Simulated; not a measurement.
Run this with the DFT code, driven from Python and show what comes out.

The script, `fdcheck_snse.py`:
```python
# -*- coding: utf-8 -*-
'''Forces and pressure of SnSe against finite differences of the energy with displaced atoms.'''

import dft as az
import numpy as np

params = {
    'functional': 'PBEsol',
    'occupations': 'Fixed',
    'cutoff_ev': 540,
    'mesh': (4, 4, 4),
    'tolerance': 1e-09,
}

vectors0 = np.array([
    [-0.0317, 3.14626, 3.14217],
    [2.89325, 0.07047, 3.04],
    [2.9226, 3.07343, 0.04112],
])
sites = [
    ('Sn', (0.00929, 0.95169, 0.07301)),
    ('Se', (0.50357, 0.52456, 0.49108)),
]


def make_crystal(cell):
    crystal = az.Crystal(lattice=az.Lattice.of(cell))
    for symbol, position in sites:
        crystal = crystal.atom(symbol, position)
    return crystal

def solve(crystal):
    return (
        crystal.calculation()
        .functional(params['functional'])
        .occupations(params['occupations'])
        .basis(params['cutoff_ev'], xc_grid=2)
        .kpoints(*params['mesh'])
        .scf(tolerance=params['tolerance'])
        .forces()
        .stress()
        .run(threads=1)
    ).report


centre = solve(make_crystal(vectors0))
start = make_crystal(vectors0)
# central difference: F = -(E(+h) - E(-h)) / 2h
print(f'force on atom 1 along z: analytic {centre["forces_ev_ang"][1][2]:.4f} eV/A')
for h in (0.004, 0.016):
    shift = np.eye(3)[2] * h @ np.linalg.inv(vectors0)
    plus, minus = (solve(start.move(1, to=np.array(sites[1][1]) + sign * shift))['lagrangian_ev'] for sign in (1, -1))
    print(f'  step {h} A: numerical {-(plus - minus) / (2 * h):.4f} eV/A')
# P = -dF/dV; the difference feels the change of the plane-wave count with the cell
volume = abs(np.linalg.det(vectors0))
larger, smaller = (solve(make_crystal(vectors0 * (1 + sign * 0.005) ** (1 / 3)))['lagrangian_ev'] for sign in (1, -1))
numerical = -(larger - smaller) / (0.01 * volume) * 160.21766
print(f'pressure: analytic {np.trace(centre["stress_gpa"]) / 3:.3f}, numerical {numerical:.3f} GPa')
```

```console
$ python fdcheck_snse.py
DeckWarning: output.stress: scf.convergence.dr2_threshold = 1e-9 eV is looser than the 2e-10 eV advised for a printed stress (1e-10 eV for each atom of the cell: 2). What an SCF threshold leaves in a [...]
force on atom 1 along z: analytic -0.0916 eV/A
  step 0.004 A: numerical -0.0916 eV/A
  step 0.016 A: numerical -0.0919 eV/A
pressure: analytic -2.039, numerical -2.038 GPa
```
(Warnings from the package without file and line, shortened.)

Energy and stress may still move on a finer k-point mesh. Pressure is positive in compression. The cell is a database structure, distorted on purpose. The central difference errs as the square of the step, so the shorter step is the fairer test; what remains comes from the finite grid and the SCF threshold. Wall time of the script: 38 s on 1 thread of Arm Neoverse V1, with other jobs on the host, peak memory 0.45 GiB.
